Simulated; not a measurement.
Level of theory: DFT PBE, scalar-relativistic, plane waves, PAW. All cells share a 420 eV cutoff and Γ-centred k meshes spaced at most about 0.3 Å⁻¹ (about 0.25 or finer for metals, 2π included). No spin polarisation.

These are static total energies at zero pressure.

Task: Which of these relaxed structures of InSb is the lowest in energy?
A.

```cif
data_structure
_symmetry_space_group_name_H-M 'F-43m'
_symmetry_Int_Tables_number 216
_cell_length_a 6.6348
_cell_length_b 6.6348
_cell_length_c 6.6348
_cell_angle_alpha 90.000
_cell_angle_beta 90.000
_cell_angle_gamma 90.000
_cell_volume 292.07
loop_
_atom_site_label
_atom_site_type_symbol
_atom_site_symmetry_multiplicity
_atom_site_Wyckoff_symbol
_atom_site_fract_x
_atom_site_fract_y
_atom_site_fract_z
_atom_site_occupancy
In1 In 4 a 0.00000 0.00000 0.00000 1
Sb1 Sb 4 c 0.25000 0.25000 0.25000 1
```

B.

```cif
data_structure
_symmetry_space_group_name_H-M 'Pm-3m'
_symmetry_Int_Tables_number 221
_cell_length_a 3.8038
_cell_length_b 3.8038
_cell_length_c 3.8038
_cell_angle_alpha 90.000
_cell_angle_beta 90.000
_cell_angle_gamma 90.000
_cell_volume 55.03
loop_
_atom_site_label
_atom_site_type_symbol
_atom_site_symmetry_multiplicity
_atom_site_Wyckoff_symbol
_atom_site_fract_x
_atom_site_fract_y
_atom_site_fract_z
_atom_site_occupancy
In1 In 1 a 0.00000 0.00000 0.00000 1
Sb1 Sb 1 b 0.50000 0.50000 0.50000 1
```

Result: A. The other, B, lies 228 meV/atom higher. Forms: A zinc blende type, F-43m; B caesium chloride type, Pm-3m. Counting Sb atoms around In (those within 1.25 times the shortest such distance or 1.15 times the sum of covalent radii): A has In 4; B has In 8. Origin: A, reached from a cell as deposited in COD, among other starts; B, invented, matching a Materials Project cell. Shaken at random and relaxed again, A came back.

Spin–orbit coupling, which can matter for Sb, is left out. Cells without such a test can be saddle points. Some structure types and database cells were kept out of the candidates from the start, so a known form may be missing.
